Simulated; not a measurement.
**What moves the field gradients of Cu2O with Ni replacing Cu?**

Cell of run 1: a supercell of Cu2O (cuprite type, Pn-3m) built from a COD entry, with the ions relaxed around the defect (PBE).

```cif
data_Cu31NiO16
_symmetry_space_group_name_H-M 'R-3m:H'
_symmetry_Int_Tables_number 166
_cell_length_a 12.0491
_cell_length_b 12.0491
_cell_length_c 14.7571
_cell_angle_alpha 90.000
_cell_angle_beta 90.000
_cell_angle_gamma 120.000
loop_
_atom_site_label
_atom_site_type_symbol
_atom_site_symmetry_multiplicity
_atom_site_Wyckoff_symbol
_atom_site_fract_x
_atom_site_fract_y
_atom_site_fract_z
Ni Ni 3 a 0.0000 0.0000 0.0000
Cu2 Cu 9 d 0.8333 0.6667 0.1667
Cu4 Cu 9 e 0.6667 0.8333 0.3333
Cu8 Cu 3 b 0.0000 0.0000 0.5000
Cu9 Cu 18 h 0.8338 0.9169 0.1659
Cu10 Cu 18 f 0.6667 0.5772 0.3333
Cu13 Cu 18 h 0.1669 0.0834 0.3331
Cu14 Cu 18 g 0.0000 0.7503 0.5000
O33 O 6 c 0.0000 0.0000 0.8761
O34 O 18 h 0.8336 0.6672 0.0418
O36 O 18 h 0.6671 0.8335 0.2082
O40 O 6 c 0.0000 0.0000 0.3747
```

One atom of each set is listed; the run and its k-mesh use a cell of 48 atoms with edges of 8.52, 8.52, 8.52 Å.

All runs are DFT with the program (plane waves and PAW, scalar-relativistic unless spin–orbit coupling is named, Γ-centred meshes, Fermi–Dirac smearing where given) in this cell, at cell charge +1. Start moments of run 1 as typed (μB): 2 on each Ni, none on the rest.

Run 1: PBE, with a start moment, atoms relaxed; 420 eV, 2×2×2 k-points, smearing 0.01 eV.
Run 2: r2SCAN, with a start moment, at the relaxed atoms; 500 eV, 2×2×2 k-points, smearing 0.01 eV.
Run 3: PBE+U, with a start moment, at the relaxed atoms; 420 eV, 2×2×2 k-points, smearing 0.01 eV (U = 6.0 eV on Ni d).

Q: What does each run give, and what moves the gradients most?

A: 

```
run  Ni V_zz (η)  Cu2 V_zz (η)  Cu9 V_zz (η)  absolute moment (μB)
  1  6.73 (0.00)  -5.19 (0.14)  -4.62 (0.01)                   1.5
  2  4.75 (0.00)  -7.79 (0.07)  -7.23 (0.00)                   1.7
  3  9.32 (0.00)  -5.19 (0.06)  -4.97 (0.01)                   1.4
```

V_zz in 10²¹ V/m²; 3 of the 12 sets of like atoms are followed. Against run 1, the gradient tensors on these sites move by at most 2.61 in run 2 (Cu2), 2.59 in run 3 (Ni). Taken one at a time, the functional (r2SCAN with its higher cutoff) moves the tensors on these sites by up to 2.61 (largest principal value of the change, on Cu2), the Hubbard term by 2.59 (Ni). Without a gap such differences can lie within the error of the k-mesh, so this order isn't firm.

The defect repeats with the cell of 48 atoms, so it feels its images: sites between two images don't show the values beside a lone defect, and zeros or small values of η there can come from the images' arrangement. Cu carries a gradient in the pure host already, so the values there aren't the defect's effect alone. The relaxation keeps the site symmetry -3m of the start, so the impurity can't leave its site, and an angle of 180° at it is imposed, not found; a distortion that would localise the partly filled state isn't explored. The partly filled level is held symmetric here, which is probably an artefact: real centres of this kind distort or bind the carrier to one neighbour. A uniform background compensates the cell's charge. Semilocal functionals underestimate gradients at Cu(I) with two or three neighbours, in Cu₂O by a fifth to nearly a half. With these PAW files V_zz is typically within 2 to 3 % of all-electron values, but misses above 10 % occur on Ni. The program's search for a state of lower symmetry left a warning, so such a state may lie lower. In run 2 the program didn't check the stability of the electronic state in full, so a lower one may lie near. In runs 1, 2, 3 the defect cell has no gap above 0.1 eV, so the values hang on the smearing and the k-mesh. The run lost most of its start moments on Ni; a state with other moments may lie lower.

Run times: 3 timed runs behind this (inputs of 48 atoms) needed 5.4 to 8 min of wall time each, on 4 threads of AMD EPYC 7B13 (Zen 3) or Arm Neoverse V2. Launch command: `dft run input.yaml --threads 4 --pin off --max-ram 10240MiB --backend cpu --events-out ev --progress --plain --runs-dir out`. The machines were shared with other jobs. The program was a development build.
